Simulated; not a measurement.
# Sensitivity of the gradients in AlHSO5 to the input

This input was run with an electronic-structure code:

```yaml
crystal:
  lattice:
    - [3.5786148068, -3.627452, 0.0]
    - [3.5786148068, 3.627452, 0.0]
    - [-3.4299736061, 0.0, 6.1884323666]
  atoms:
    - { symbol: Al, position: [0.5, 0.5, 0.0] }
    - { symbol: Al, position: [0.5, 0.5, 0.5] }
    - { symbol: H, position: [0.7194, 0.2806, 0.25] }
    - { symbol: H, position: [0.2806, 0.7194, 0.75] }
    - { symbol: S, position: [0.130877, 0.869123, 0.25] }
    - { symbol: S, position: [0.869123, 0.130877, 0.75] }
    - { symbol: O, position: [0.195343, 0.179276, 0.349544] }
    - { symbol: O, position: [0.820724, 0.804657, 0.150456] }
    - { symbol: O, position: [0.804657, 0.820724, 0.650456] }
    - { symbol: O, position: [0.179276, 0.195343, 0.849544] }
    - { symbol: O, position: [0.258498, 0.76055, 0.083357] }
    - { symbol: O, position: [0.23945, 0.741502, 0.416643] }
    - { symbol: O, position: [0.741502, 0.23945, 0.916643] }
    - { symbol: O, position: [0.76055, 0.258498, 0.583357] }
    - { symbol: O, position: [0.584783, 0.415217, 0.25] }
    - { symbol: O, position: [0.415217, 0.584783, 0.75] }
kpoints:
  mp_grid: { grid: [5, 5, 4] }
scf:
  occupations: { method: fermi_dirac, width: 0.02 }
  max_iter: 50
hamiltonian:
  xc: pbe
  pseudopotentials: { kind: paw, frozen_core: stored }
output:
  forces: true
  stress: true
  populations: true
  efg:
    quadrupole_moments_barn: { Al: 0.1466, H: 0.00285783, S: -0.0694, O: -0.02558 }
basis:
  ecutwfc: 30
```

It converged. Of its output the block on the nuclei alone is shown, without the SCF iterations, energies, forces and stress (one atom of each set):

```
--- PAW observables at the nuclei: V_zz in 10²¹ V/m², potentials from the cell's mean, atoms counted from 1 ---
  atom   1  Al V_zz =    -2.502138   η = 0.9635   by run symmetry: allowed   C_q = -8.8695 MHz
            electrostatic potential = -1255.820200 V   contact ρ = none
  atom   3  H  V_zz =   +17.687274   η = 0.0244   by run symmetry: allowed   C_q = +1.2222 MHz
            electrostatic potential = -30.343836 V   contact ρ = none
  atom   5  S  V_zz =    +0.273058   η = 0.9402   by run symmetry: allowed   C_q = -0.4582 MHz
            electrostatic potential = -1586.061847 V   contact ρ = none
  atom   7  O  V_zz =    +5.860944   η = 0.0856   by run symmetry: allowed   C_q = -3.6251 MHz
            electrostatic potential = -521.696463 V   contact ρ = none
  atom  11  O  V_zz =    +5.727035   η = 0.0722   by run symmetry: allowed   C_q = -3.5423 MHz
            electrostatic potential = -521.792494 V   contact ρ = none
  atom  15  O  V_zz =    -2.343377   η = 0.7708   by run symmetry: allowed   C_q = +1.4494 MHz
            electrostatic potential = -529.365394 V   contact ρ = none
```

Question: Can these gradients be trusted, and how do they compare with a run on standard settings?

Answer: No. Against the standard input the change is `basis.ecutwfc`: not typed → 30; `scf.max_iter`: not typed → 50. A site carries the number of its first atom; V_zz in 10²¹ V/m².

| site | atom | V_zz standard | η standard | V_zz here | η here |
| --- | --- | --- | --- | --- | --- |
| Al | 1 | -2.83 | 0.44 | -2.50 | 0.96 |
| H | 3 | 3.94 | 0.11 | 17.69 | 0.02 |
| S | 5 | -1.22 | 0.96 | 0.27 | 0.94 |
| O7 | 7 | 15.33 | 0.11 | 5.86 | 0.09 |
| O11 | 11 | 15.15 | 0.09 | 5.73 | 0.07 |
| O15 | 15 | -12.89 | 0.86 | -2.34 | 0.77 |

The largest change of V_zz along a kept axis is on H, from 3.94 to 17.69. On Al, S the largest principal value lies along another axis in the second run, so the two V_zz can't be compared directly. At these positions the changed run has forces up to 160.6 eV/Å, so its atoms aren't at their own equilibrium. Its pressure is -378 GPa, against 1 GPa in the reference run. The gap closes in the changed run, so its gradients also hang on the k-mesh and the smearing. SCF iterations: 7 and 12. New warnings: cutoff below recommended. The changed input holds a cutoff far too low, so its numbers aren't properties of the crystal.

On the reference run: The largest force is 0.3 eV/Å, so the atoms aren't at the calculated equilibrium and relaxing them would move these values.

Of two timed runs behind this (inputs of 16 atoms), the shorter took 1.4 s of wall time and the longer 12 s, on one thread of AMD EPYC 9R14 (Zen 4). Launch command: `dft run input.yaml --threads 1 --pin off --max-ram 3072MiB --backend cpu --events-out ev --progress --plain --runs-dir out`. The hosts were shared with other jobs. The program was a development build.
